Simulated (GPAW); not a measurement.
Runs of GPAW 26.7.0 on TiPd3. It takes space group Pm-3m (No. 221, cubic). The conventional cell has a = 3.820 Å, b = 3.820 Å, c = 3.820 Å, α = 90.00°, β = 90.00°, γ = 90.00°. Pd (site symmetry 4/mmm) is surrounded by 8 Pd at 2.70 Å and 4 Ti at 2.70 Å. Ti (site symmetry m-3m) is surrounded by 12 Pd at 2.70 Å. 

| task | level | potentials or basis | band path | band points | pressure (GPa) | V0 of scaled cells (Å³/atom) | B0 (GPa) |
| --- | --- | --- | --- | --- | --- | --- | --- |
| equation of state | PBEsol | PAW data sets generated in the run's folder for this functional, pw | - | - | - | (b) | 207 |
| equation of state | LDA | the program's PAW data sets (release 1.2.1) made for this functional, pw | - | - | - | 14.10 | (a) |
| single point | PBEsol | PAW data sets generated in the run's folder for this functional, pw | - | - | 8.8 | - | - |
| band structure | LDA | the program's PAW data sets (release 1.2.1) made for this functional, pw | GXMGRX,MR | 60 | 2.4 | - | - |

Alike in all rows: no spin polarisation; cell as given; k mesh 7 × 7 × 7; cutoff (eV) 600; smearing fermi-dirac 0.05 eV.

Task: Estimate the missing entries.

Result: (a) 226; (b) 14.50.

Not every run made on this cell is shown here.

Wall-clock times with 4 atoms in the input: PBEsol single point, 49 s; LDA band structure, 2.5 min; PBEsol equation of state, 5.8 min; LDA equation of state, 6.4 min. They ran on one thread of Arm Neoverse V1 or Arm Neoverse V2. This isn't a like-for-like benchmark. The hosts were shared, so the times are rough.
